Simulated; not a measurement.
Ge₂Pt: what a set of calculations says

Plane-wave DFT with scalar-relativistic PAW potentials. The crystal relaxes under PBE to Pnnm with a = 5.825 Å, b = 6.273 Å, c = 2.998 Å, 18.26 Å³/atom. No spin polarisation.

```cif
data_structure
_symmetry_space_group_name_H-M 'P 1'
_symmetry_Int_Tables_number 1
_cell_length_a 5.8248
_cell_length_b 6.2730
_cell_length_c 2.9981
_cell_angle_alpha 90.000
_cell_angle_beta 90.000
_cell_angle_gamma 90.000
_cell_volume 109.55
loop_
_atom_site_label
_atom_site_type_symbol
_atom_site_fract_x
_atom_site_fract_y
_atom_site_fract_z
_atom_site_occupancy
Ge1 Ge 0.16929 0.62766 0.00000 1
Ge2 Ge 0.83071 0.37234 0.00000 1
Ge3 Ge 0.33071 0.12766 0.50000 1
Ge4 Ge 0.66929 0.87234 0.50000 1
Pt1 Pt 0.00000 0.00000 0.00000 1
Pt2 Pt 0.50000 0.50000 0.50000 1
```

Each line comes from a run of its own, at the level named and at that level's relaxed cell.

- Compression. PBE: B0 = 97 GPa, B' = 7.0.
- Elasticity. PBE: B = 104, G = 45, E = 117 GPa, ν = 0.31 (Hill).
- Surfaces. PBE: (001) Ge2Pt 0.96 J/m², work function 4.56 eV; (010) Ge 1.05 J/m², work function 4.58 eV.
- Under pressure. PBE: at 90 GPa the volume is 71.3 % of its rest value, relaxed within the start's symmetry (group found there: Pnnm).

All values are for 0 K without zero-point motion.

Spin-orbit coupling is left out, which matters for the bands of heavy elements.

Timing: 21 of the runs behind this (inputs of 6 to 27 atoms) needed 7.9 s to 43 min of wall time each (median 1.8 min), on 1 to 4 threads of various AMD EPYC, Arm Neoverse and Intel Xeon processors. The hosts were shared, so the times are rough. The program was a development build.
